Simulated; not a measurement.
**WO2: a faulty run and its cure**

Intended: WO2, PBE, plane waves and PAW. The input:

```yaml
crystal:
  lattice:
    - [4.86, 0.0, 0.0]
    - [0.0, 4.86, 0.0]
    - [0.0, 0.0, 2.77]
  atoms:
    - { symbol: W, position: [0.0, 0.0, 0.0] }
    - { symbol: W, position: [0.5, 0.5, 0.5] }
    - { symbol: O, position: [0.3, 0.3, 0.0] }
    - { symbol: O, position: [0.2, 0.8, 0.5] }
    - { symbol: O, position: [0.7, 0.7, 0.0] }
    - { symbol: O, position: [0.8, 0.2, 0.5] }
basis:
  ecutwfc: 420
kpoints:
  mp_grid: { grid: [8, 8, 12] }
hamiltonian:
  xc: hse
scf:
  occupations: { method: gaussian, width: 0.1 }
output:
  forces: true
  stress: true
  eigenvalues: true
```

Command:

```bash
dft run input.yaml --threads 1 --pin off --max-ram 2560MiB --backend cpu --events-out ev --progress --plain --runs-dir out
```

Output, shortened:

```text
Error: YAML parse error: error: line 18 column 7: hamiltonian.xc: unknown variant `hse`, expected one of `lda`, `lda-pw`, `pw92`, `pbe`, `pbesol`, `rpbe`, `revpbe`, `blyp`, `pbe0`, `revpbe0`, `b3lyp`, `b3lyp5`, `hse06`, `wpbeh`, `hiss`, `lc_wpbe`, `cam_b3lyp`, `hf`, `r2scan`, `r2scanh`, `r2scan0`, `r2scan50`
  --> <input>:18:7
   |
16 |   mp_grid: { grid: [8, 8, 12] }
17 | hamiltonian:
18 |   xc: hse
   |       ^ hamiltonian.xc: unknown variant `hse`, expected one of `lda`, `lda-pw`, `pw92`, `pbe`, `pbesol`, `rpbe`, `revpbe`, `blyp`, `pbe0`, `revpbe0`, `b3lyp`, `b3lyp5`, `hse06`, `wpbeh`, `hiss`, `lc_wpbe`, `cam_b3lyp`, `hf`, `r2scan`, `r2scanh`, `r2scan0`, `r2scan50`
19 | scf:
20 |   occupations: { method: gaussian, width: 0.1 }
   |
```

Question: Why did this happen?

Answer: The fault is a functional's name that the program doesn't know. The name isn't in the program's list. The cure is a listed name.

Mended input, as a difference:

```diff
 hamiltonian:
-  xc: hse
+  xc: pbe
```

The mended run converges, with no gap, a largest force of 3.620 eV/Å.

The mended run took 15 s on 1 thread of Intel(R) Xeon(R) Platinum 8259CL CPU @ 2.50GHz (Skylake/Cascade Lake), with other jobs on the host, peak memory 0.65 GiB.